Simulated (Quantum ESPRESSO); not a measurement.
A calculation with Quantum ESPRESSO 7.5 of Li2TiO3 (native input, structure typed inline):

File pw.in:

```
&CONTROL
  calculation = 'scf'
  prefix = 'pwscf'
  outdir = './tmp'
  pseudo_dir = './pseudo'
  tprnfor = .true.
  tstress = .true.
  disk_io = 'low'
/
&SYSTEM
  ibrav = 0
  celldm(1) = 8
  nat = 12
  ntyp = 3
  ecutwfc = 55
  ecutrho = 440
  nbnd = 48
  occupations = 'smearing'
  smearing = 'fd'
  degauss = 0.00367493
/
&ELECTRONS
  conv_thr = 2.4d-09
  electron_maxstep = 120
  mixing_beta = 0.5
/
ATOMIC_SPECIES
Ti    47.8670 ti_pbe_v1.4.uspp.F.UPF
O     15.9990 O.pbe-n-kjpaw_psl.0.1.UPF
Li     6.9400 li_pbe_v1.4.uspp.F.UPF
CELL_PARAMETERS alat
  0.6073209834359  -1.0111965429065   0.0000000000000
  0.6073209834359   1.0111965429065   0.0000000000000
 -0.4441467142197   0.0000000000000   1.1030719553123
ATOMIC_POSITIONS crystal
Ti     0.5896021000    0.4103979000    0.7500000000
Ti     0.4103979000    0.5896021000    0.2500000000
O      0.0000000000    0.5000000000    0.0000000000
O      0.6493845900    0.7983304600    0.0111928800
O      0.5000000000    0.0000000000    0.5000000000
O      0.3506154100    0.2016695400    0.9888071200
O      0.2016695400    0.3506154100    0.4888071200
O      0.7983304600    0.6493845900    0.5111928800
Li     0.2437255100    0.7562744900    0.7500000000
Li     0.9194118500    0.0805881500    0.7500000000
Li     0.7562744900    0.2437255100    0.2500000000
Li     0.0805881500    0.9194118500    0.2500000000
K_POINTS automatic
7 7 6 0 0 0
```

pp_density.in

```
&INPUTPP
  prefix = 'pwscf'
  outdir = './tmp'
  filplot = 'density.dat'
  plot_num = 0
/
&PLOT
  nfile = 1
  filepp(1) = 'density.dat'
  iflag = 3
  output_format = 6
  fileout = 'density.cube'
/
```

Contents of pp_potential.in:

```
&INPUTPP
  prefix = 'pwscf'
  outdir = './tmp'
  filplot = 'potential.dat'
  plot_num = 11
/
&PLOT
  nfile = 1
  filepp(1) = 'potential.dat'
  iflag = 3
  output_format = 6
  fileout = 'potential.cube'
/
```

Potentials or basis: SSSP 1.3 efficiency PBE.

Run with:

```console
$ OMP_NUM_THREADS=1 mpirun -n 2 pw.x -nk 2 -in pw.in > pw.out
$ OMP_NUM_THREADS=1 mpirun -n 1 pp.x -in pp_density.in > pp_density.out
$ OMP_NUM_THREADS=1 mpirun -n 1 pp.x -in pp_potential.in > pp_potential.out
```

The cell comes from a database or a generator and needn't be the stable form of this composition.

Question: Write the same calculation in another form: ASE script, structure from a POSCAR.

Answer: As run:

The input run.py:

```python
import numpy as np
from ase.calculators.espresso import Espresso, EspressoProfile
from ase.io import read

atoms = read('POSCAR')

input_data = {
    'control': {'calculation': 'scf', 'prefix': 'pwscf', 'outdir': './tmp', 'tprnfor': True, 'tstress': True, 'disk_io': 'nowf'},
    'system': {'ecutwfc': 55.0, 'ecutrho': 440.0, 'nbnd': 48, 'occupations': 'smearing', 'smearing': 'fd', 'degauss': 0.00367493},
    'electrons': {'conv_thr': 2.4e-09, 'electron_maxstep': 120, 'mixing_beta': 0.5},
}
pseudopotentials = {'Li': 'li_pbe_v1.4.uspp.F.UPF', 'O': 'O.pbe-n-kjpaw_psl.0.1.UPF', 'Ti': 'ti_pbe_v1.4.uspp.F.UPF'}
profile = EspressoProfile(command='mpirun -n 2 pw.x -nk 2', pseudo_dir='pseudo')
dft = Espresso(profile=profile, input_data=input_data, pseudopotentials=pseudopotentials, kpts=(7, 7, 6), koffset=(0, 0, 0))
atoms.calc = dft

print(f'energy {atoms.get_potential_energy():.8f} eV')
print('forces (eV/A)')
print(np.round(atoms.get_forces(), 6))
print('stress (eV/A^3, Voigt)')
print(np.round(atoms.get_stress(), 8))
print(f'Fermi level {dft.get_fermi_level():.4f} eV')
```

The input POSCAR:

```
Li2TiO3
1.0
    2.5710433931     -4.2808173300      0.0000000000
    2.5710433931      4.2808173300      0.0000000000
   -1.8802585557      0.0000000000      4.6697643259
Ti O Li
2 6 4
Direct
    0.5896021000      0.4103979000      0.7500000000
    0.4103979000      0.5896021000      0.2500000000
    0.0000000000      0.5000000000      0.0000000000
    0.6493845900      0.7983304600      0.0111928800
    0.5000000000      0.0000000000      0.5000000000
    0.3506154100      0.2016695400      0.9888071200
    0.2016695400      0.3506154100      0.4888071200
    0.7983304600      0.6493845900      0.5111928800
    0.2437255100      0.7562744900      0.7500000000
    0.9194118500      0.0805881500      0.7500000000
    0.7562744900      0.2437255100      0.2500000000
    0.0805881500      0.9194118500      0.2500000000
```

Potentials or basis: SSSP 1.3 efficiency PBE.

Launch:

```console
$ OMP_NUM_THREADS=1 python run.py
```

Both were run:

|  | native input, structure typed inline | ASE script, structure from a POSCAR |
| --- | --- | --- |
| Pressure | 3.9 GPa | 3.9 GPa |
| Largest force | 0.076 eV/Å | 0.076 eV/Å |
| Band gap on the k mesh | 2.55 eV, indirect (least direct gap 2.63 eV) | 2.55 eV, indirect (least direct gap 2.63 eV) |

Keys that steer only the numerical path or the files written may differ.

Caveat: an odd mesh through Γ misses points on the zone boundary, where band edges often lie.

Of two timed runs behind this (PBE single point; inputs of 12 atoms), the shorter took 2.6 min of wall time and the longer 5.1 min, on 2 MPI ranks of Arm Neoverse V1 or Intel Xeon 6975P-C (Granite Rapids). The hosts were shared with other jobs.
